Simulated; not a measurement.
Crystal: Mo2C.

```xyz
3
Lattice="3.0560 0.0000 0.0000 -1.5280 2.6466 0.0000 0.0000 0.0000 4.6390" Properties=species:S:1:pos:R:3 pbc="T T T"
Mo    1.5280    0.8822    3.4803
Mo    0.0000    1.7644    1.1587
C     0.0000    0.0000    2.3195
```

The cell comes from a database or a generator and needn't be the stable form of this composition.

Base run:

| Property | Result |
| --- | --- |
| Program | unnamed code |
| Functional | PBEsol |
| Potentials or basis | all-electron LAPW, non-relativistic |
| Cutoff | 304 eV |
| Density cutoff | 1214 eV |
| Basis error allowed | 0.002 eV/atom |
| k mesh | 10 × 10 × 6 |
| Occupations | fermi-dirac, width 0.05 eV |
| Spin | no spin polarisation |

Its results: pressure -1.6 GPa; largest force 0.106 eV/Å.

**Question.** The run is repeated on the same cell with these changes: potentials or basis from all-electron LAPW, non-relativistic to all-electron LAPW, inner shells corrected to Dirac's equation. What comes out?

**Answer.** Pressure -5.8 GPa; largest force 0.124 eV/Å.

Caveats: relativity is left out, which matters for the heavier elements (some runs).

Not every run made on this cell is shown here.

Run times: of two timed runs behind this (PBEsol band structure; inputs of 3 atoms), the shorter needed 56 s of wall time and the longer 58 s, on 2 threads of AMD EPYC 7571. Launch command: `dft run input.yaml --threads 2 --pin off --max-ram 8192MiB --backend cpu --events-out ev --progress --plain --runs-dir out`. The hosts were shared, and the program was a development build.
